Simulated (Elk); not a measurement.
# Cs in Elk: convergence with rgkmax

Crystal: Cs.

```
CELL_PARAMETERS angstrom
0.00000 3.94834 3.94834
3.94834 0.00000 3.94834
3.94834 3.94834 0.00000
ATOMIC_POSITIONS crystal
Cs 0.00000 0.00000 0.00000
```

This isn't the form of Cs at room conditions, which is bcc.

| Item | Value |
| --- | --- |
| Program | Elk 11.2.3 (patched build) |
| Task | convergence study |
| Functional | PBE |
| Potentials or basis | APW+lo |
| rgkmax | 4 |
| k mesh | 6 × 6 × 6 |
| Occupations | fermi-dirac, width 0.05 eV |
| Spin | no spin polarisation |

These are the settings of the first run; the series varies rgkmax, with any setting tied to it.

Hardware: 4 threads of Arm Neoverse V1 (shared host).

Question: The values tried are 4, 5, 6, 7, 8, 9, 10, 11, loosest first. From which on does the energy stay within 1 meV/atom of the tightest run that finished?

Answer: From 10 on.

```tsv
rgkmax	energy less the tightest run, at zero smearing (meV/atom)	SCF cycles	CPU time (s)	peak memory (GiB)
4	6198.39	15	8.3	0.14
5	1654.10	15	9.3	0.14
6	361.33	15	10	0.14
7	76.62	16	13	0.15
8	17.09	15	15	0.16
9	4.06	16	24	0.2
10	0.82	16	41	0.24
11	0.00	16	74	0.32
```

The tightest run that finished is the yardstick and may itself not be fully converged.

 The run has no spin-orbit coupling, so splittings on Cs are missing.
